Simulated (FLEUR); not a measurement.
## Ti2O: single point with PBEsol

Crystal: Ti2O.

```
Ti O
1.0
     2.91940    0.00000    0.00000
    -1.45970    2.52827    0.00000
     0.00000    0.00000    4.71300
Ti O
2 1
Direct
  0.33333 0.66667 0.72126
  0.66667 0.33333 0.27874
  0.00000 0.00000 0.00000
```

```
Program                  : FLEUR MaX-R8.1 (later development tree)
Task                     : single point
Functional               : PBEsol
Potentials or basis      : all-electron
Basis                    : FLAPW
Kmax                     : 4.76 1/bohr
k mesh                   : 10 × 10 × 6
Occupations              : fermi-dirac, width 0.05 eV
Spin                     : no spin polarisation
Gmax                     : 14.7 1/bohr
Muffin-tin radii         : Ti 2.06, O 1.57 bohr
lmax                     : Ti 8, O 8
lnonsphr                 : Ti 8, O 8
Local orbitals a species : Ti 5, O 3
Max iterations           : 60
Mixing factor            : 0.05
Mixer                    : Anderson
Mixer history            : 15
Density convergence      : 1e-05 me/bohr^3
```

```yaml
Largest_force: 1.336 eV/Å
Band_gap_on_the_k_mesh: none (metal or under the smearing width)
Valence_electrons_inside_the_program's_atomic_spheres: Ti 9.70; O 5.10 (radii Ti 2.06, O 1.57 bohr)
```

Forces on the atoms (eV/Å):
```
Ti   0.000  0.000  1.336
Ti   0.000  0.000 -1.336
O    0.000  0.000  0.000
```

Levels at points of the mesh, in eV from the Fermi level:
```
           k point  band 12  band 13  band 14  band 15  band 16  band 17  band 18  band 19
(0.00, 0.00, 0.00)    -5.75    -3.70    -0.40     0.38     0.47     0.47     0.96     0.96
(0.00, 0.00, 0.50)    -5.84    -2.01    -1.56     0.11     0.11     1.45     2.01     2.01
(0.00, 0.50, 0.00)    -6.28    -2.84    -1.37    -0.44     1.27     1.71     3.00     3.10
(0.00, 0.50, 0.50)    -6.18    -1.61    -1.40    -0.61    -0.41     0.83     2.99     3.12
```

Core levels (eV from the Fermi level):
| atom | levels |
| --- | --- |
| 1 Ti | 1s1/2 -4856.2, 2s1/2 -530.5, 2p1/2 -442.0, 2p3/2 -436.2 |
| 2 Ti | 1s1/2 -4856.2, 2s1/2 -530.5, 2p1/2 -442.0, 2p3/2 -436.2 |
| 3 O | 1s1/2 -506.5 |

Run time: 2.8 min on 1 thread of Arm Neoverse V2, on a shared host, peak memory 0.07 GiB.

Caveat: semilocal functionals often make such compounds metallic where correlation or magnetic order opens a gap, which also shifts bond lengths; forces of over 1 eV/Å show positions far from the minimum, so gaps and moduli don't describe the material at rest.
